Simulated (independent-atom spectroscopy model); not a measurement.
Simulated without chemical shifts from Dirac-Slater cross sections, dipole angular factors and TPP-2M paths; analyser transmission is flat. The TPP-2M gap parameter is set to 0, which shortens the paths if the solid is an insulator. Listed are full shells bound by more than 14 eV, with kinetic energy above 150 eV and area above 1 % of the strongest (a doublet is listed only if both partners pass the cuts on binding and kinetic energy, and then whole if its stronger partner passes 1 %); Auger lines and the 2s levels of N, O and F are left out, and shallow levels are bands in real solids. Conditions: photon energy 1486.7 eV, 54.7° between source and analyser; density 5.987 g/cm³.

Question: Every element of the compound shows at least one peak. Which elements are present, and in what ratio?

```
binding energy (eV)  relative intensity
               14.8                 1.8
               17.0                0.94
               23.9                14.5
               24.9                10.1
               83.6                23.7
               89.9                15.3
               92.6                10.6
              137.1                 6.9
              178.6                11.5
              192.0                 5.6
              253.5                 4.6
              484.9               100.0
              493.2                68.7
              714.6                53.6
              756.5                25.1
              780.5                67.2
              795.7                45.7
              884.7                15.8
             1063.0                22.0
             1137.0                 8.9
             1293.0                 4.4
```

In this model the signal per atom, relative to the largest, is 1.00 for the peak at 780.5, 0.744 for the peak at 484.9.

Answer: BaSn₂. Assignments: 14.8 Ba 5p3/2, 17.0 Ba 5p1/2, 23.9 Sn 4d5/2, 24.9 Sn 4d3/2, 83.6 Sn 4p, 89.9 Ba 4d5/2, 92.6 Ba 4d3/2, 137.1 Sn 4s, 178.6 Ba 4p3/2, 192.0 Ba 4p1/2, 253.5 Ba 4s, 484.9 Sn 3d5/2, 493.2 Sn 3d3/2, 714.6 Sn 3p3/2, 756.5 Sn 3p1/2, 780.5 Ba 3d5/2, 795.7 Ba 3d3/2, 884.7 Sn 3s, 1063.0 Ba 3p3/2, 1137.0 Ba 3p1/2, 1293.0 Ba 3s. Intensity over signal per atom gives Ba 67.2/1.00 ≈ 67, Sn 100.0/0.744 ≈ 130, in the ratio 1 : 2.
